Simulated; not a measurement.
Input of a run:

The input input.yaml:

```yaml
crystal:
  lattice:
    - [4.25, -1.584, 0.0]
    - [4.25, 1.584, 0.0]
    - [-3.6613405039, 0.0, 6.5065921737]
  atoms:
    - { symbol: W, position: [0.156078, 0.154105, 0.710368] }
    - { symbol: W, position: [0.832973, 0.845231, 0.292038] }
    - { symbol: P, position: [0.418875, 0.376329, 0.607368] }
    - { symbol: P, position: [0.601251, 0.59774, 0.402428] }
    - { symbol: P, position: [0.873427, 0.855964, 0.971974] }
    - { symbol: P, position: [0.140078, 0.144892, 0.022176] }
hamiltonian:
  xc: pbesol
  pseudopotentials: { kind: paw }
kpoints:
  mp_grid: { grid: [9, 9, 4] }
scf:
  occupations: { method: fermi_dirac, width: 0.05 }
output:
  forces: true
  stress: true
  eigenvalues: true
```

Potentials or basis: built-in PAW.

Command:

```sh
$ dft run input.yaml --threads 2 --pin off --max-ram 5632MiB --backend cpu --events-out ev --progress --plain --runs-dir out
```

Question: Predict the largest force.

Answer: 1.161 eV/Å.

Question: What does it give for the pressure?

Answer: -2.0 GPa.

Question: Estimate the band gap on the k mesh.

Answer: None (metal or under the smearing width).

Stress tensor (GPa, compression positive):
```
-2.71  0.26 -0.44
 0.26 -2.64 -0.25
-0.44 -0.25 -0.78
```

Caveat: the PAW data sets come from PBE, with cores solved anew for the run's functional, which leaves a small shift of forces and pressure. Spin-orbit coupling is left out, which matters for the levels of W.
